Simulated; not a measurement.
# Polymorphs of Mo

Theory: DFT r2SCAN, scalar-relativistic, plane waves, PAW. All cells share a 500 eV cutoff and Γ-centred k meshes spaced at most 0.3 Å⁻¹ (0.19 for metals, 2π included).

Temperature and zero-point effects are left out. The comparison covers the computed candidates alone. The k mesh leaves about 4 meV/atom of noise in metals. No run is spin-polarised.

| # | started from | space group | atoms | V (Å³/atom) | ΔE (meV/atom) | gap on mesh (eV) |
| --- | --- | --- | --- | --- | --- | --- |
| 1 | database cell | Im-3m (No. 229) | 1 | 15.6 | 0 | 0.00 |
| 2 | beta-tungsten (A15) type | Pm-3n (No. 223) | 8 | 15.9 | 109 | 0.00 |
| 3 | indium (bct) type | I4/mmm (No. 139) | 1 | 16.0 | 349 | 0.00 |
| 4 | alpha-mercury type | R-3m (No. 166) | 1 | 16.1 | 402 | 0.00 |
| 5 | omega type | P6/mmm (No. 191) | 3 | 15.9 | 447 | 0.00 |
| 6 | dhcp type | P6_3/mmc (No. 194) | 4 | 15.9 | 482 | 0.00 |
| 7 | fcc type | Fm-3m (No. 225) | 1 | 15.8 | 483 | 0.00 |
| 8 | samarium (9R) type | R-3m (No. 166) | 3 | 15.9 | 487 | 0.00 |
| 9 | hcp type | P6_3/mmc (No. 194) | 2 | 16.0 | 497 | 0.00 |
| 10 | black phosphorus type, changed | Fmmm (No. 69) | 2 | 16.3 | 574 | 0.00 |
| 11 | lonsdaleite type, changed | P6_3/mmc (No. 194) | 4 | 16.3 | 778 | 0.00 |
| 12 | beta-tin type | I4_1/amd (No. 141) | 2 | 16.7 | 888 | 0.00 |
| 13 | simple hexagonal type | P6/mmm (No. 191) | 1 | 16.6 | 930 | 0.00 |
| 14 | alpha-gallium type, changed | I4/mmm (No. 139) | 2 | 18.3 | 992 | 0.00 |
| 15 | alpha-boron type, changed | R-3m (No. 166) | 12 | 18.7 | 1182 | 0.00 |
| 16 | simple cubic type | Pm-3m (No. 221) | 1 | 17.4 | 1213 | 0.00 |
| 17 | graphite type, changed | P6_3/mmc (No. 194) | 4 | 19.1 | 1318 | 0.00 |
| 18 | diamond type | Fd-3m (No. 227) | 2 | 22.5 | 2345 | 0.00 |

The lowest structure: Space group Im-3m (No. 229), cubic, a = 3.151 Å. Mo has 8 Mo at 2.73 Å and 6 Mo at 3.15 Å.

```cif
data_structure
_symmetry_space_group_name_H-M 'Im-3m'
_symmetry_Int_Tables_number 229
_cell_length_a 3.1509
_cell_length_b 3.1509
_cell_length_c 3.1509
_cell_angle_alpha 90.000
_cell_angle_beta 90.000
_cell_angle_gamma 90.000
_cell_volume 31.28
loop_
_atom_site_label
_atom_site_type_symbol
_atom_site_symmetry_multiplicity
_atom_site_Wyckoff_symbol
_atom_site_fract_x
_atom_site_fract_y
_atom_site_fract_z
_atom_site_occupancy
Mo1 Mo 2 a 0.00000 0.00000 0.00000 1
```

The second: Space group Pm-3n (No. 223), cubic, a = 5.027 Å. Around Mo on Wyckoff site a (2 atoms of the primitive cell) lie 12 Mo at 2.81 Å; Mo on Wyckoff site c (6 atoms of the primitive cell) is coordinated by 2 Mo at 2.51 Å, 4 Mo at 2.81 Å and 8 Mo at 3.08 Å.

Time and hardware: 25 of the runs behind this (r2SCAN cell relaxation) took 5.8 s to 6.1 min of wall time each (median 74 s), on 1 to 8 threads of various AMD EPYC and Intel Xeon processors (where recorded). Some hosts were shared, so the times are rough. The program was a development build.
